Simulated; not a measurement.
## TiAu under changes of volume

One of the cells (17.588 Å³/atom); the others are scaled copies at fixed shape and fractional positions:

```xyz
2
Lattice="2.9865 0.0000 0.0000 -1.4932 2.5864 0.0000 0.0000 0.0000 4.5540" Properties=species:S:1:pos:R:3 pbc="T T T"
Au    0.0000    1.7242    2.2770
Ti    0.0000    0.0000    0.0000
```

Measurements of this composition are mostly on another form, of space group No. 51.

| Property | Result |
| --- | --- |
| Program | unnamed code |
| Functional | r2SCAN |
| Potentials or basis | built-in PAW |
| Cutoff | 500 eV (not typed: the program's choice for these potentials) |
| k mesh | 10 × 10 × 6 |
| Occupations | fermi-dirac, width 0.05 eV |
| Spin | no spin polarisation |

```csv
volume (Å³/atom),energy over the lowest point (meV/atom),pressure (GPa)
16.533,?,?
16.884,0.94,2.0
17.236,0.00,-0.9
17.588,5.07,-3.5
17.940,15.51,-5.8
18.291,30.70,-7.9
18.643,50.13,-9.7
```

**Question.** What does the run at 16.533 Å³/atom give?

**Answer.** Energy over the lowest point 8.71 meV/atom; pressure 5.3 GPa.

Worked out: A Birch-Murnaghan fit of order 3 (a polynomial in V^(-2/3)) to the other rows has its minimum at 17.11 Å³/atom with B0 = V·E''(V) = 139 GPa and B' = 4.7 at fixed shape and positions, which overstates the stiffness. It gives 8.65 meV/atom at 16.533 Å³/atom, against the run's 8.71, and -dE/dV = 5.2 GPa, against 5.3.

Energies are extrapolated to zero smearing.

Caveats: the PAW data sets come from PBE, with cores solved anew for the run's functional, which leaves a small shift of forces and pressure.

Timing: 7 timed runs behind this (r2SCAN single point; inputs of 2 atoms) needed 7 to 9.8 s of wall time each (median 7.7 s), on 2 threads of Intel Xeon at 2.5 GHz (Skylake/Cascade Lake). Launch command: `dft run input.yaml --threads 2 --pin off --max-ram 5632MiB --backend cpu --events-out ev --progress --plain --runs-dir out`. The hosts were shared, and the program was a development build.
